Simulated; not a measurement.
# InTe: a sweep of the sphere radii

Aim: hold InTe and all else fixed and vary the sphere radii, to see how far energy and properties move.

Computed with an electronic-structure code (DFT, PBE, all-electron LAPW, scalar-relativistic, unless a step's input says otherwise).

### 1 Starting point

Symmetry: Fm-3m, No. 225, cubic system. The conventional cell has a = 5.770 Å, b = 5.770 Å, c = 5.770 Å, α = 90.00°, β = 90.00°, γ = 90.00°. Around In (site symmetry m-3m) lie 6 Te at 2.88 Å. Around Te (site symmetry m-3m) lie 6 In at 2.88 Å.

Coordinates:

```xyz
2
Lattice="0.0000 2.8850 2.8850 2.8850 0.0000 2.8850 2.8850 2.8850 0.0000" Properties=species:S:1:pos:R:3 pbc="T T T"
In    0.0000    0.0000    0.0000
Te    2.8850    2.8850    2.8850
```

The geometry is a database entry used as it stands. It may stem from high pressure or temperature, or be incomplete, so it serves as a test cell.

Atoms are numbered in the order of the input: In1, Te2.

### 2 With all sphere radii typed as 0.865 Å

Input file input.yaml:

```yaml
crystal:
  lattice:
    - [0.0, 2.885, 2.885]
    - [2.885, 0.0, 2.885]
    - [2.885, 2.885, 0.0]
  atoms:
    - { symbol: In, position: [0.0, 0.0, 0.0] }
    - { symbol: Te, position: [0.5, 0.5, 0.5] }
kpoints:
  mp_grid: { grid: [10, 10, 10] }
scf:
  occupations: { method: fermi_dirac, width: 0.03 }
hamiltonian:
  xc: pbe
  pseudopotentials:
    kind: all_electron
    lapw: { basis_error: 0.0005, muffin_tin_radii: { In: 0.865, Te: 0.865 } }
output:
  forces: true
  stress: true
  eigenvalues: true
```

On the command line:

```console
dft run input.yaml --threads 1 --pin off --max-ram 2048MiB --backend cpu --events-out ev --progress --plain --runs-dir out
```

### 3 With all sphere radii typed as 1.039 Å

input.yaml: that of step 2 with these lines changed.

```diff
@@ -16,3 +16,3 @@
     kind: all_electron
-    lapw: { basis_error: 0.0005, muffin_tin_radii: { In: 0.865, Te: 0.865 } }
+    lapw: { basis_error: 0.0005, muffin_tin_radii: { In: 1.039, Te: 1.039 } }
 output:
```

### 4 With all sphere radii typed as 1.212 Å

input.yaml: that of step 3 with these lines changed.

```diff
@@ -16,3 +16,3 @@
     kind: all_electron
-    lapw: { basis_error: 0.0005, muffin_tin_radii: { In: 1.039, Te: 1.039 } }
+    lapw: { basis_error: 0.0005, muffin_tin_radii: { In: 1.212, Te: 1.212 } }
 output:
```

(Steps that only read results are left out.)

Q: Predict the outcome of this session. Wanted: pressure, in all runs.

**Answer**, as computed:

| quantity | value |
| --- | --- |
| largest change of energy from «all sphere radii typed as 0.865 Å» (zero smearing) | 0.0 meV/atom (all sphere radii typed as 1.039 Å) |
| pressure, in all runs (LAPW) | 19.72 GPa |

In words: Across the runs the energy spans 0.0 meV/atom. A complete basis would give the same answer for any radius, so the spread shows part of the basis error. The pressure spans under 0.01 GPa (LAPW). Spin-orbit coupling is left out, though the cell holds Te; in elements this heavy it can shift bands and gaps by tenths of an eV.

Time and hardware: 3 timed runs behind this (inputs of 2 atoms) took 23 s to 1.7 min of wall time each, on one thread of Arm Neoverse V1. The hosts were shared, so the times are rough. The program was a development build.
